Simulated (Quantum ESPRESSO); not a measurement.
## CaF2 under changes of volume

One of the cells (14.167 Å³/atom); the others are scaled copies at fixed shape and fractional positions:

```
CELL_PARAMETERS angstrom
3.74957 0.00000 0.00000
0.00000 3.74957 0.00000
0.00000 0.00000 3.02289
ATOMIC_POSITIONS crystal
Ca 0.00000 0.00000 0.50000
F 0.50000 0.00000 0.00000
F 0.00000 0.50000 0.00000
```

The cell comes from a database or a generator and needn't be the stable form of this composition.

| Quantity | Value |
| --- | --- |
| Program | Quantum ESPRESSO 7.5 |
| Functional | LDA |
| Potentials or basis | GBRV 1.5 LDA |
| Cutoff | 612 eV |
| Density cutoff | 4898 eV |
| k mesh | 7 × 7 × 9 |
| Occupations | fermi-dirac, width 0.05 eV |
| Spin | no spin polarisation |

```csv
volume (Å³/atom),energy over the lowest point (meV/atom),pressure (GPa)
13.317,0.00,-3.8
13.600,8.19,-5.5
13.883,19.06,-6.9
14.167,32.28,-8.2
14.450,?,?
14.733,64.79,-10.2
15.017,83.57,-11.1
```

Task: What does the run at 14.450 Å³/atom give?

Result: Energy over the lowest point 47.63 meV/atom; pressure -9.3 GPa.

Worked out: A Birch-Murnaghan fit of order 3 (a polynomial in V^(-2/3)) to the other rows has no minimum within the range. It gives 47.62 meV/atom at 14.450 Å³/atom, against the run's 47.63, and -dE/dV = -9.2 GPa, against -9.3.

Energies are extrapolated to zero smearing.

Run times: 7 timed runs behind this (LDA single point; inputs of 3 atoms) took 9.7 to 13 s of wall time each (median 11 s), on 2 MPI ranks of Intel Xeon Platinum 8259CL (Skylake/Cascade Lake). Launch command: `OMP_NUM_THREADS=1 mpirun -n 2 pw.x -nk 2 -in pw.in > pw.out`. The hosts were shared, so the times are rough.
